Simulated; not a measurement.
# BaSi₂ and its competing phases

These are results of DFT PBE, scalar-relativistic, plane waves, PAW, not measurements. Settings: cutoff 420 eV, Γ-centred meshes spaced at most about 0.3 Å⁻¹, and about 0.25 Å⁻¹ or finer for metals (2π included), Gaussian smearing. No spin polarisation.

The zero of energy is the elements' standard structures at the same level; no fitted shifts are applied.

Temperature and zero-point effects are left out. The k mesh leaves some 4 meV/atom of noise in the energy of each metallic cell.

The competitors are the elements and 6 reference phases of this chemical system (from databases or known types: Ba2Si, Ba3Si4, Ba5Si3, BaSi, BaSi2, BaSi6), relaxed at the same level; some compounds that the Crystallography Open Database lists (Ba3Si23, Ba4Si23, BaSi23) aren't among them, so the margin is a lower bound.

The candidate was reached from: BaSi2 type (P6/mmm) distorted into a subgroup.

```cif
data_structure
_symmetry_space_group_name_H-M 'P 1'
_symmetry_Int_Tables_number 1
_cell_length_a 4.0704
_cell_length_b 4.0704
_cell_length_c 5.3366
_cell_angle_alpha 90.000
_cell_angle_beta 90.000
_cell_angle_gamma 120.000
_cell_volume 76.57
loop_
_atom_site_label
_atom_site_type_symbol
_atom_site_fract_x
_atom_site_fract_y
_atom_site_fract_z
_atom_site_occupancy
Ba1 Ba 0.00000 0.00000 0.00000 1
Si1 Si 0.33333 0.66667 0.43632 1
Si2 Si 0.66667 0.33333 0.56368 1
```

**Question.** Where does it stand against these competitors?

**Answer.** Not the lowest form: another structure of the same formula lies lower. Its formation energy is -0.370 eV/atom. The lowest competing phase at this composition is this:

| phase | space group | source | share of atoms | ΔE_f (eV/atom) |
| --- | --- | --- | --- | --- |
| BaSi2 | Pnma (No. 62) | Materials Project | 1.0000 | -0.381 |

The candidate lies 11 meV/atom above this phase (10 meV/atom from unrounded values). Its margin to the true hull is at least that. The same end was reached from a cell as deposited in COD. That margin is within the range where metastable phases are often made. Checks: no imaginary mode on a 2×2×1 q mesh. It holds Si–Si nets (shortest 2.45 Å).
